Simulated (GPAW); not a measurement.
# ZrS2 (P-3m1) in GPAW: settings compared, part 2 of 2

GPAW 26.7.0. Earlier steps stand in the parts before.

### Step 5. Band structure, LDA+U

File run.py:

```python
from ase.dft.bandgap import bandgap
from ase.io import read, write
from ase.units import GPa
from gpaw import GPAW, PW

atoms = read('ZrS2.cif')

calc = GPAW(mode=PW(600),
            xc='LDA',
            kpts={'size': (6, 6, 3), 'gamma': True},
            occupations={'name': 'fermi-dirac', 'width': 0.05},
            setups={'Zr': ':d,7.0'},
            nbands=24,
            convergence={'density': 1e-05, 'energy': 1e-05},
            maxiter=150,
            txt='gpaw.txt')
atoms.calc = calc
energy = atoms.get_potential_energy()
forces = atoms.get_forces()
stress = atoms.get_stress()
calc.write('gs.gpw')
write('result.traj', atoms)
print(f'Energy: {energy:.6f} eV')
print('Forces (eV/A):')
print(forces.round(4))
print('Stress (GPa):', (stress / GPa).round(3))
print('Fermi level:', round(calc.get_fermi_level(), 4), 'eV')
print(f'Gap: {bandgap(calc)[0]:.4f} eV, direct: {bandgap(calc, direct=True)[0]:.4f} eV')

path = atoms.cell.bandpath('GMKGALHA,LM,KH', npoints=80, eps=1e-4)
bs_calc = calc.fixed_density(kpts=path, symmetry='off', nbands=39,
                             convergence={'bands': 'CBM+6.0', 'eigenstates': 1e-6}, txt='bands.txt')
bs = bs_calc.band_structure()
bs.write('bs.json')
print(f'Gap on the path: {bandgap(bs_calc)[0]:.4f} eV')
```

File ZrS2.cif:

```cif
data_ZrS2
_cell_length_a 3.69138255
_cell_length_b 3.69138255
_cell_length_c 6.04107701
_cell_angle_alpha 90.00000000
_cell_angle_beta 90.00000000
_cell_angle_gamma 120.00000000
_space_group_name_H-M_alt 'P1'
_space_group_name_Hall 'P 1'
_space_group_IT_number 1
loop_
_space_group_symop_operation_xyz
'x,y,z'
loop_
_atom_site_label
_atom_site_type_symbol
_atom_site_symmetry_multiplicity
_atom_site_Wyckoff_symbol
_atom_site_fract_x
_atom_site_fract_y
_atom_site_fract_z
_atom_site_occupancy
Zr1 Zr 1 a 0.0000000000 0.0000000000 0.0000000000 1
S1 S 1 a 0.3333333333 0.6666666667 0.2379099700 1
S2 S 1 a 0.6666666667 0.3333333333 0.7620900300 1
```

Potentials or basis: the program's PAW data sets (release 1.2.1) made for this functional, pw.

Command:

```
$ OMP_NUM_THREADS=1 python run.py
```

gpaw.txt:

```text
__  _  _
 | _ |_)|_||  |
 |__||  | ||/\| - 26.7.0

Input parameters:
  mode=PW(ecut=600.0),
  convergence={'density': 1e-05, 'energy': 1e-05},
  kpts=MonkhorstPack(size=(6, 6, 3), gamma=True),
  maxiter=150,
  nbands=24,
  occupations=Occupations(name='fermi-dirac', width=0.05),
  setups={'Zr': ':d,7.0'},
  xc=XC(name='LDA')

Diagonalizing LCAO Hamiltonian
Converting LCAO to pw mode

            S

        S

       Zr

Atoms  # Å, Bohr magnetons
|   | symbol |         x |        y |        z |    initial magnetic moments |
|---|--------|-----------|----------|----------|-----------------------------|
| 0 |     Zr |  0.000000 | 0.000000 | 0.000000 | ( 0.0000,  0.0000,  0.0000) |
| 1 |      S | -0.000000 | 2.131221 | 1.437232 | ( 0.0000,  0.0000,  0.0000) |
| 2 |      S |  1.845691 | 1.065610 | 4.603845 | ( 0.0000,  0.0000,  0.0000) |

Unit cell  # Å
| periodic |         x |        y |        z |  lengths |     angles |
[... 178 lines left out ...]
  External:          0.000000
  Xc:              -13.788820
  Entropy:          -0.000000
  Spinorbit:         0.000000
  ----------------------------
  Free energy:     -17.656916
  Extrapolated:    -17.656916

dipole moment: (-6.772609, -11.730502, -22.167223)  # |e|*Ang

Fermi level: 5.600
Eigenvalues  # (at kpt = [0.000, 0.000, 0.000])
| band index |      eig [eV] | occ [0-2] |
|------------|---------------|-----------|
|          0 |       -46.159 |     2.000 |
|        ... |               |           |
|          4 |        -8.028 |     2.000 |
|          5 |        -6.525 |     2.000 |
|          6 |         0.437 |     2.000 |
|          7 |         2.019 |     2.000 |
|          8 |         2.019 |     2.000 |
|          9 |         4.494 |     2.000 |
[... 8 lines left out ...]
|         18 |        10.074 |     0.000 |
|         19 |        13.746 |     0.000 |
|        ... |               |           |
|         23 |        18.549 |     0.000 |

Gap: 2.036 eV
Transition (v -> c):
  (s=0, k=3, n=11, [0.17, 0.00, 0.00]) -> (s=0, k=16, n=12, [0.50, 0.50, 0.33])
Direct/indirect transitions are different
Direct gap: 2.741 eV
Transition at: (s=0, k=7, n=11, [0.33, 0.00, -0.33])

Forces  # eV/Ang
|        x |       y |        z |
|----------|---------|----------|
|  0.00000 | 0.00000 |  0.00000 |  # Zr   0
| -0.00000 | 0.00000 |  0.30427 |  # S    1
|  0.00000 | 0.00000 | -0.30427 |  # S    2

Stress tensor  # eV/Ang^3
|         x |         y |         z |
|-----------|-----------|-----------|
| -0.012761 |  0.000000 |  0.000000 |
|  0.000000 | -0.012761 |  0.000000 |
|  0.000000 |  0.000000 | -0.005512 |

# Writing to gs.gpw (mode='')
```

Hardware: 1 thread of AMD EPYC, shared host.

Results:

| Item | Value |
| --- | --- |
| Free energy | -17.6569 eV |
| Pressure | 1.7 GPa |
| Largest force | 0.304 eV/Å |
| Band gap on the k mesh | 2.04 eV, indirect (least direct gap 2.74 eV) |
| Band gap along the path | 1.98 eV, indirect (least direct gap 2.77 eV) |

Forces on the atoms (eV/Å):
```
Zr   0.000  0.000  0.000
S    0.000  0.000  0.304
S    0.000  0.000 -0.304
```

Stress tensor (GPa, compression positive):
```
2.04 0.00 0.00
0.00 2.04 0.00
0.00 0.00 0.88
```

Levels at the corners of the path, in eV from the valence-band top:
```tsv
point	band 8	band 9	band 10	band 11	band 12	band 13	band 14	band 15	band 16	band 17
Γ	-2.62	-2.62	-0.14	-0.14	-0.07	3.01	3.01	3.72	5.24	5.39
M	-2.80	-2.28	-2.13	-1.75	-1.31	2.04	5.02	5.04	6.19	6.56
K	-3.27	-3.27	-1.91	-1.91	-1.58	3.48	4.43	4.43	5.58	5.58
Γ	-2.62	-2.62	-0.14	-0.14	-0.07	3.01	3.01	3.72	5.24	5.39
A	-2.59	-2.59	-1.67	-0.24	-0.24	2.97	2.97	3.82	5.72	5.74
L	-3.29	-2.41	-2.02	-1.12	-0.86	1.98	4.89	5.23	5.39	6.27
H	-3.44	-3.33	-2.02	-1.62	-1.62	3.81	4.25	4.25	5.89	5.89
A	-2.59	-2.59	-1.67	-0.24	-0.24	2.97	2.97	3.82	5.72	5.74
L	-3.29	-2.41	-2.02	-1.12	-0.86	1.98	4.89	5.23	5.39	6.27
M	-2.80	-2.28	-2.13	-1.75	-1.31	2.04	5.02	5.04	6.19	6.56
K	-3.27	-3.27	-1.91	-1.91	-1.58	3.48	4.43	4.43	5.58	5.58
H	-3.44	-3.33	-2.02	-1.62	-1.62	3.81	4.25	4.25	5.89	5.89
```

### Step 6. Overview

| task | level | potentials or basis | U | k mesh | cutoff (eV) | smearing | response ecut | frequency | extrapolate | qp bands | integrate gamma | mesh quality | gap on the mesh (eV) |
| --- | --- | --- | --- | --- | --- | --- | --- | --- | --- | --- | --- | --- | --- |
| G0W0 quasiparticle levels | PBE | GPAW PAW data sets (gpaw-data 1.2.1), pw | - | 4 × 4 × 2 | 450 | fermi-dirac 0.001 eV | 150 eV | ppa | yes | 2 | WS | coarse | - |
| dielectric tensor | PBE | GPAW PAW data sets (gpaw-data 1.2.1), pw | - | 7 × 7 × 4 | 450 | fermi-dirac 0.001 eV | 80 eV | - | - | - | - | not flagged | 1.09 |
| band structure | LDA+U | the program's PAW data sets (release 1.2.1) made for this functional, pw | Zr d U = 7 eV | 6 × 6 × 3 | 600 | fermi-dirac 0.05 eV | - | - | - | - | - | not flagged | 2.04 |

Alike in all rows: no spin polarisation; cell as given.

Caveats: some runs use coarse meshes; the long-wavelength limit can be off by several per cent where d states take part (some runs); this functional lacks dispersion, which binds the layers, so the pressure and a relaxed spacing across them are unreliable (some runs); the quasiparticle gap is taken among the few k points that were corrected (some runs); an odd mesh through Γ misses points on the zone boundary, where band edges often lie (some runs).

Total energies depend on the potentials used, so only differences within one code and one set of settings carry meaning.

### Step 7. Against experiment

Step 3. The gap isn't set beside the measured one, since this odd mesh misses points on the zone boundary.

Step 5. Measured gap of ZrS2: 1.68 eV (indirect; quoted in “Stress-Tuned Optical Transitions in Layered 1T-MX2 (M= Hf, Zr, Sn; X= S, Se) Crystals”, 2022, arxiv:2210.12074). This calculation gives 1.98 eV (+0.30 eV). Spin-orbit coupling on Zr is left out. The value is that of LDA+U, without temperature or zero-point motion. The cell is a database's relaxed one, not the measured one, which moves gaps too.
